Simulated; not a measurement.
## BN: the effect of functional

BN:

```
N B
1.0
     2.45684    0.00000    0.00000
    -1.22126    2.13181    0.00000
    -0.61779   -1.06590    2.96084
N B
1 1
Direct
  0.66851 0.33238 0.98500
  0.97964 0.98350 0.00181
```

The cell comes from a database or a generator and needn't be the stable form of this composition.

The cell isn't the ideal one: volume scaled by 0.94.

Alike in all runs:

* Program: an electronic-structure code
* Task: single point
* Potentials or basis: all-electron LAPW, scalar-relativistic
* Basis error allowed: 0.001 eV/atom
* k mesh: 13 × 13 × 9
* Occupations: fermi-dirac, width 0.05 eV
* Spin: no spin polarisation

| functional | cutoff | gap on the mesh (eV) | pressure (GPa) | largest force (eV/Å) |
| --- | --- | --- | --- | --- |
| LDA | 586 eV (chosen from the basis error) | 2.60 | 14.3 | 3.11 |
| PBEsol | 584 eV (chosen from the basis error) | ? | ? | ? |
| r2SCAN | 583 eV (chosen from the basis error) | 3.25 | 19.7 | 3.15 |

Task: What does the run with functional PBEsol give?

Result: gap on the mesh 2.67 eV; pressure 20.2 GPa; largest force 3.14 eV/Å.

Caveats: an odd mesh through Γ misses points on the zone boundary, where band edges often lie; forces of over 1 eV/Å show positions far from the minimum, so gaps and moduli don't describe the material at rest.

Wall-clock times with 2 atoms in the input: LDA single point, 3.6 min; r2SCAN single point, 3.7 min; PBEsol single point, 3.8 min. They ran on one thread of Arm Neoverse N1. The times give a sense of scale, and aren't a controlled comparison. The hosts were shared, and the program was a development build.
